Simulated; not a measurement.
**From BaGa₂H₂ to SrGa$_{2}$H$_{2}$**

```xyz
5
Lattice="2.2863 3.9599 0.0000 -2.2863 3.9599 0.0000 0.0000 0.0000 4.8908" Properties=species:S:1:pos:R:3 pbc="T T T"
Ga   -0.0002    2.6401    2.2771
Ga    0.0002    5.2797    2.6136
H    -0.0002    2.6401    0.5218
H     0.0002    5.2797    4.3689
Ba    0.0000    0.0000    0.0000
```

Computed with plane-wave PAW DFT: PBEsol, 420 eV cutoff, 9×9×7 Γ-centred mesh, fermi-dirac occupations of width 0.100 eV. Spin: none. Single points at fixed atoms.

Now every Ba is replaced by Sr on the same fractional sites, and the cell goes from 17.71 to 16.16 Å³ an atom (a = 4.435 Å, b = 4.435 Å, c = 4.744 Å, α = 90.00°, β = 90.00°, γ = 60.00°; 9×9×7 Γ-centred mesh, fermi-dirac occupations of width 0.100 eV).

Task: What changes?

Result: The runs give:

| quantity | BaGa₂H₂ | SrGa$_{2}$H$_{2}$ |
| --- | --- | --- |
| pressure (GPa) | -3.3 | -3.1 |
| formation energy (eV/atom) | -0.493 | -0.462 |

Mean Bader charges in e: Ba +1.28 becomes Sr +1.41; Ga -0.14 → -0.18, H -0.50 → -0.52. Sr is about as electronegative as Ba (Pauling 0.95 against 0.89), in the same group; its site ends 0.13 e more positive, which electronegativity alone doesn't explain. Neither shows a clear gap on its mesh.

Origins: BaGa2H2, a known structure type with other elements put in, at an estimated volume; SrGa2H2, a database entry at a slightly scaled volume. An invented cell need not be a known compound.

Caveats: atoms and cells are not relaxed; pressure is positive in compression; a dash marks a value that doesn't apply or isn't given.

Time and hardware: of two timed runs behind this (inputs of 5 atoms), the shorter needed 49 s of wall time and the longer 63 s, on one thread (processor not recorded). The program was a development build.
